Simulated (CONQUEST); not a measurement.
# SiC (Moissanite) (P6_3mc) in CONQUEST: notebook

The runs below take SiC (Moissanite) through equation of state, with PBE.

All numbers are computed with CONQUEST 1.3; they aren't measurements. Logs are shortened: lines on timing, memory, paths and dates and some standing lists are left out, and cuts for length are marked.

## (1) Starting point

The structure is hexagonal, space group P6_3mc (No. 186). Conventional cell: a = 3.076 Å, b = 3.076 Å, c = 5.048 Å, α = 90.00°, β = 90.00°, γ = 120.00°. Si (site symmetry 3m) has 4 C at 1.87 to 1.94 Å as nearest neighbours. C (site symmetry 3m) has 4 Si at 1.87 to 1.94 Å as nearest neighbours.

## (2) Equation of state, PBE, 9.72 Å³/atom (volume scaled by 0.94)

The input, Conquest_input:

```
IO.Title SiC
IO.Coordinates coords.dat
IO.FractionalAtomicCoords T
IO.Iprint 2
IO.Iprint_init 1
General.NumberOfSpecies 2
General.PseudopotentialType hamann
AtomMove.TypeOfRun static
AtomMove.FullStress T
Grid.PointsAlongX 32
Grid.PointsAlongY 48
Grid.PointsAlongZ 60
DM.SolutionMethod diagon
Diag.MPMesh T
Diag.GammaCentred T
Diag.MPMeshX 9
Diag.MPMeshY 5
Diag.MPMeshZ 5
Diag.kT 0.00183747
minE.SCTolerance 1e-6
SC.MaxIters 100
IO.AtomChargeOutput T
%block ChemicalSpeciesLabel
1 28.090 Si
2 12.010 C
%endblock
```

The input, coords.dat:

```
    5.6941357419     0.0000000000     0.0000000000
    0.0000000000     9.3446024789     0.0000000000
    0.0000000000     0.0000000000     9.8625324101
8
  0.0000000000   0.5000000000   0.3333333330 1 T T T
  0.5000000000   0.5000000000   0.8333333330 1 T T T
  0.0000000000   0.0000000000   0.6666666670 1 T T T
  0.5000000000   0.0000000000   0.1666666670 1 T T T
  0.0000000000   0.8850000000   0.3333333330 2 T T T
  0.5000000000   0.8850000000   0.8333333330 2 T T T
  0.0000000000   0.3850000000   0.6666666670 2 T T T
  0.5000000000   0.3850000000   0.1666666670 2 T T T
```

Potentials or basis: PseudoDojo NC PBE, SZP, grid of 32 × 48 × 60 points.

Started as:

```bash
$ Conquest
```

Standard output:

```text
Simulation cell dimensions:     5.6941 a0 x     9.3446 a0 x     9.8625 a0

      Atomic coordinates (a0)
         Atom         X         Y         Z  Species
            1    0.0000    4.6723    3.2875        1
            2    2.8471    4.6723    8.2188        1
            3    0.0000    0.0000    6.5750        1
            4    2.8471    0.0000    1.6438        1
            5    0.0000    8.2700    3.2875        2
            6    2.8471    8.2700    8.2188        2
            7    0.0000    3.5977    6.5750        2
            8    2.8471    3.5977    1.6438        2

         Monkhorst-Pack mesh:   9 x   5 x   5 gamma-centred
        This calculation includes non-local pseudopotentials,
         with a maximum core radius of      7.12043063

    Job title: SiC
    Job to be run: static calculation

[... 5 lines left out ...]
      Using Fermi-Dirac smearing

    Integration grid size:     32 x   48 x   60

    Integration grid spacing:  0.178 a0 x 0.195 a0 x 0.164 a0

    Number of species:  2
    --------------------------------------------------------
    |   #  mass (au)  Charge (e)  SF Rad (a0)  NSF  Label  |
    --------------------------------------------------------
    |   1     28.090       4.000        7.398    9  Si     |
    |   2     12.010       4.000        6.619    9  C      |
    --------------------------------------------------------
          SCF tolerance:                 0.00000100
          SCF iterations:               100

    The functional used will be GGA PBE96

           radial cut-off to be used is taken to be max PAO cut-off radius for this species:    7.120431

           greatest ang. mom. for making density from PAOs:  2

           radial cut-off to be used is taken to be max PAO cut-off radius for this species:    6.247137

           greatest ang. mom. for making density from PAOs:  2
    Minimum blocs/proc is     1440. Maximum blocs/proc is     1440
    set_atom_dens: In set_atomic_density, electrons :      32.000000000000
 matrix_size & matrix_size_padH =           72          72

    Screened ion int: energy:     -24.805838847951 Ha

    new_SC_potl: Starting.  Tolerance:  0.10000E-05

    PulayMixSC: Starting Pulay mixing, A_up =  0.500 A_dn =  0.500
    PulayMixSC: Spin non-polarised calculation.
          Harris-Foulkes Energy            :       -41.126017856723230 Ha
          (TS=0 as O(N) or entropic contribution is negligible)
          DFT Total Energy                 :       -40.614593327665133 Ha
          Total number of electrons        :        32.000000000000568
    PulayMixSC: Pulay iteration     1 residual:              0.10814E-01
          Harris-Foulkes Energy            :       -40.895078852399614 Ha
          (TS=0 as O(N) or entropic contribution is negligible)
          DFT Total Energy                 :       -40.889544035772765 Ha
          Total number of electrons        :        31.999993125834134
    PulayMixSC: Pulay iteration     2 residual:              0.26510E-02
          Harris-Foulkes Energy            :       -40.892616572952619 Ha
          (TS=0 as O(N) or entropic contribution is negligible)
          DFT Total Energy                 :       -40.892734070409261 Ha
          Total number of electrons        :        31.999991926234674
    PulayMixSC: Pulay iteration     3 residual:              0.11856E-02
          Harris-Foulkes Energy            :       -40.892747835569963 Ha
          (TS=0 as O(N) or entropic contribution is negligible)
          DFT Total Energy                 :       -40.892744994389467 Ha
          Total number of electrons        :        31.999990220061218
    PulayMixSC: Pulay iteration     4 residual:              0.31758E-04
          Harris-Foulkes Energy            :       -40.892746290447533 Ha
          (TS=0 as O(N) or entropic contribution is negligible)
          DFT Total Energy                 :       -40.892746093111654 Ha
          Total number of electrons        :        31.999990374377198
    PulayMixSC: Pulay iteration     5 residual:              0.10223E-04
          Harris-Foulkes Energy            :       -40.892746206026089 Ha
          (TS=0 as O(N) or entropic contribution is negligible)
          DFT Total Energy                 :       -40.892746197653949 Ha
          Total number of electrons        :        31.999990420403279
    PulayMixSC: Pulay iteration     6 residual:              0.18044E-05
          Harris-Foulkes Energy            :       -40.892746201824565 Ha
          (TS=0 as O(N) or entropic contribution is negligible)
          DFT Total Energy                 :       -40.892746201802439 Ha
          Total number of electrons        :        31.999990432908188
    PulayMixSC: Pulay iteration     7 residual:              0.87898E-07
    PulayMixSC: Reached SCF tolerance of  0.87898E-07 after      7 iterations
      | Number of electrons      =        31.999990
      |* band energy as 2Tr[K.H] =       -15.921108899422743 Ha
      |  screened ion-ion energy =       -24.805838847951357 Ha
      |  Ha correction           =        -1.414473332772765 Ha
      |  XC correction           =         1.248677317118303 Ha
      |* Harris-Foulkes energy   =       -40.892746201824565 Ha
      |* DFT total energy        =       -40.892746201802439 Ha
      |  estimated accuracy      =        -0.000000000022126 Ha

    force: Forces on atoms (Ha/a0)
    force:  Atom   X              Y              Z
    force:     1  -0.0000000000   0.0201601613   0.0000331704
    force:     2  -0.0000000000   0.0201601613   0.0000331704
    force:     3   0.0000000000   0.0201601613  -0.0000331704
    force:     4  -0.0000000000   0.0201601613  -0.0000331704
    force:     5   0.0000000000  -0.0202177463   0.0000034409
    force:     6   0.0000000000  -0.0202177463   0.0000034409
    force:     7   0.0000000000  -0.0202177463  -0.0000034409
    force:     8  -0.0000000000  -0.0202177463  -0.0000034409

    force: Maximum force :        0.02021775(Ha/a0) on atom         8 in y direction
    force: Force Residual:        0.02018899 Ha/a0
    force: Total stress:        -33.14283986     0.00000000     0.00000000 GPa
                             0.00000000   -22.62909730     0.00000000
                             0.00000000     0.00000000   -33.14588882
    force: Average pressure:     29.63927532 GPa

    force: Finished force
    get_E_and_F: Change in energy during last step of electronic optimisation:  0.42015E-08

    BIBLIOGRAPHY: Please consider citing the following references in the conquest.bib file

    CONQUEST:         Bowler2002pt, Miyazaki2004, Nakata2020
    Basis:            Bowler2019
    DM:               Bowler:2006xr
    Pseudopotentials: Hamann2013, Bowler2019
    XC functional:    Perdew1996
```

Run time: 65 s. Hardware: 1 thread of Intel Xeon 6975P-C (Granite Rapids), shared host; peak memory 0.74 GiB.

What came out:

| Property | Result |
| --- | --- |
| Free energy | -1112.7483 eV |
| Pressure | 29.6 GPa |
| Largest force | 1.040 eV/Å |
| Band gap on the k mesh | 2.32 eV |
| Mulliken charges | Si +0.73; C -0.73 e |

Caveat: the atomic basis is small; Mulliken charges move with the basis; an odd mesh through Γ misses points on the zone boundary, where band edges often lie; the basis of atomic orbitals isn't converged, which shifts pressures, moduli and gaps; forces of over 1 eV/Å show positions far from the minimum, so gaps and moduli don't describe the material at rest.

## (3) Equation of state, PBE, 9.93 Å³/atom (volume scaled by 0.96)

Conquest_input is that of step 2.

coords.dat: that of step 2 with these lines changed.

```diff
@@ -1,4 +1,4 @@
-    5.6941357419     0.0000000000     0.0000000000
-    0.0000000000     9.3446024789     0.0000000000
-    0.0000000000     0.0000000000     9.8625324101
+    5.7342366107     0.0000000000     0.0000000000
+    0.0000000000     9.4104117069     0.0000000000
+    0.0000000000     0.0000000000     9.9319891520
 8
```

Potentials or basis: PseudoDojo NC PBE, SZP, grid of 32 × 48 × 60 points.

Started as:

```bash
$ Conquest
```

Wall time 61 s (1 thread of Intel Xeon 6975P-C (Granite Rapids), shared host); peak memory 0.72 GiB.

Results (log left out):

| Property | Result |
| --- | --- |
| Free energy | -1113.0233 eV |
| Pressure | 23.7 GPa |
| Largest force | 0.998 eV/Å |
| Band gap on the k mesh | 2.36 eV |
| Mulliken charges | Si +0.72; C -0.72 e |

Caveat: the atomic basis is small; Mulliken charges move with the basis; an odd mesh through Γ misses points on the zone boundary, where band edges often lie; the basis of atomic orbitals isn't converged, which shifts pressures, moduli and gaps.

## (4) Equation of state, PBE, 10.13 Å³/atom (volume scaled by 0.98)

Conquest_input is that of step 3.

coords.dat: that of step 3 with these lines changed.

```diff
@@ -1,4 +1,4 @@
-    5.7342366107     0.0000000000     0.0000000000
-    0.0000000000     9.4104117069     0.0000000000
-    0.0000000000     0.0000000000     9.9319891520
+    5.7737843198     0.0000000000     0.0000000000
+    0.0000000000     9.4753131488     0.0000000000
+    0.0000000000     0.0000000000    10.0004877934
 8
```

Started as:

```bash
$ Conquest
```

Wall time 56 s (1 thread of Intel Xeon 6975P-C (Granite Rapids), shared host); peak memory 0.72 GiB.

Results (log left out):

```
Free energy            : -1113.2381 eV
Pressure               : 18.0 GPa
Largest force          : 0.960 eV/Å
Band gap on the k mesh : 2.40 eV
Mulliken charges       : Si +0.72; C -0.72 e
```

Caveat: the atomic basis is small; Mulliken charges move with the basis; an odd mesh through Γ misses points on the zone boundary, where band edges often lie; the basis of atomic orbitals isn't converged, which shifts pressures, moduli and gaps.

## (5) Equation of state, PBE, 10.34 Å³/atom

Conquest_input is that of step 4.

coords.dat: that of step 4 with these lines changed.

```diff
@@ -1,4 +1,4 @@
-    5.7737843198     0.0000000000     0.0000000000
-    0.0000000000     9.4753131488     0.0000000000
-    0.0000000000     0.0000000000    10.0004877934
+    5.8127975593     0.0000000000     0.0000000000
+    0.0000000000     9.5393374771     0.0000000000
+    0.0000000000     0.0000000000    10.0680607067
 8
```

Started as:

```bash
$ Conquest
```

Run time: 53 s. Hardware: 1 thread of Intel Xeon 6975P-C (Granite Rapids), shared host; peak memory 0.68 GiB.

Results (log left out):

| Item | Value |
| --- | --- |
| Free energy | -1113.3973 eV |
| Pressure | 12.9 GPa |
| Largest force | 0.927 eV/Å |
| Band gap on the k mesh | 2.43 eV |
| Mulliken charges | Si +0.71; C -0.71 e |

Caveat: the atomic basis is small; Mulliken charges move with the basis; an odd mesh through Γ misses points on the zone boundary, where band edges often lie; the basis of atomic orbitals isn't converged, which shifts pressures, moduli and gaps.

## (6) Equation of state, PBE, 10.55 Å³/atom (volume scaled by 1.02)

Conquest_input is that of step 5.

coords.dat: that of step 5 with these lines changed.

```diff
@@ -1,4 +1,4 @@
-    5.8127975593     0.0000000000     0.0000000000
-    0.0000000000     9.5393374771     0.0000000000
-    0.0000000000     0.0000000000    10.0680607067
+    5.8512940293     0.0000000000     0.0000000000
+    0.0000000000     9.6025137387     0.0000000000
+    0.0000000000     0.0000000000    10.1347385486
 8
```

Potentials or basis: PseudoDojo NC PBE, SZP, grid of 32 × 48 × 60 points.

Started as:

```bash
$ Conquest
```

Run time: 55 s. Hardware: 1 thread of Intel Xeon 6975P-C (Granite Rapids), shared host; peak memory 0.68 GiB.

The run converged. Its results:

- Free energy: -1113.5060 eV
- Pressure: 8.3 GPa
- Largest force: 0.890 eV/Å
- Band gap on the k mesh: 2.47 eV
- Mulliken charges: Si +0.70; C -0.70 e

Caveat: the atomic basis is small; Mulliken charges move with the basis; an odd mesh through Γ misses points on the zone boundary, where band edges often lie; the basis of atomic orbitals isn't converged, which shifts pressures, moduli and gaps.

## (7) Equation of state, PBE, 10.75 Å³/atom (volume scaled by 1.04)

Conquest_input is that of step 6.

coords.dat: that of step 6 with these lines changed.

```diff
@@ -1,4 +1,4 @@
-    5.8512940293     0.0000000000     0.0000000000
-    0.0000000000     9.6025137387     0.0000000000
-    0.0000000000     0.0000000000    10.1347385486
+    5.8892905099     0.0000000000     0.0000000000
+    0.0000000000     9.6648694712     0.0000000000
+    0.0000000000     0.0000000000    10.2005503833
 8
```

Started as:

```bash
$ Conquest
```

Run time: 49 s. Hardware: 1 thread of Intel Xeon 6975P-C (Granite Rapids), shared host; peak memory 0.68 GiB.

The run converged. Its results:

```
Free energy            : -1113.5704 eV
Pressure               : 4.3 GPa
Largest force          : 0.858 eV/Å
Band gap on the k mesh : 2.50 eV
Mulliken charges       : Si +0.69; C -0.69 e
```

Caveat: the atomic basis is small; Mulliken charges move with the basis; an odd mesh through Γ misses points on the zone boundary, where band edges often lie; the basis of atomic orbitals isn't converged, which shifts pressures, moduli and gaps.

## (8) Equation of state, PBE, 10.96 Å³/atom (volume scaled by 1.06)

Conquest_input is that of step 7.

coords.dat: that of step 7 with these lines changed.

```diff
@@ -1,4 +1,4 @@
-    5.8892905099     0.0000000000     0.0000000000
-    0.0000000000     9.6648694712     0.0000000000
-    0.0000000000     0.0000000000    10.2005503833
+    5.9268029257     0.0000000000     0.0000000000
+    0.0000000000     9.7264308091     0.0000000000
+    0.0000000000     0.0000000000    10.2655237935
 8
```

Started as:

```bash
$ Conquest
```

It took 52 s on 1 thread of Intel Xeon 6975P-C (Granite Rapids), shared host; peak memory 0.66 GiB.

It converged, with:

| Item | Value |
| --- | --- |
| Free energy | -1113.5940 eV |
| Pressure | 0.4 GPa |
| Largest force | 0.828 eV/Å |
| Band gap on the k mesh | 2.53 eV |
| Mulliken charges | Si +0.69; C -0.69 e |

Caveat: the atomic basis is small; Mulliken charges move with the basis; an odd mesh through Γ misses points on the zone boundary, where band edges often lie; the basis of atomic orbitals isn't converged, which shifts pressures, moduli and gaps.

## (9) Equation of state, PBE

Potentials or basis: PseudoDojo NC PBE, SZP, grid of 32 × 48 × 60 points.

This step only gathers the single runs of the series.

Results:

```
Equilibrium volume                        : 10.99 Å³/atom (rough: see the caveat)
Bulk modulus at fixed shape and positions : 187 GPa (rough)
```

Energy against volume, from the lowest point:
```csv
volume (Å³/atom),energy (meV/atom)
9.721,105.71
9.927,71.33
10.134,44.48
10.341,24.58
10.548,11.00
10.755,2.95
10.961,0.00
```

Caveat: the minimum lies near or beyond the end of the volumes run; the atomic basis is small; the cell was scaled at fixed shape and fractional positions, which overstates the stiffness of a crystal with free parameters, most of all of layers and chains; the basis of atomic orbitals isn't converged, which shifts pressures, moduli and gaps.
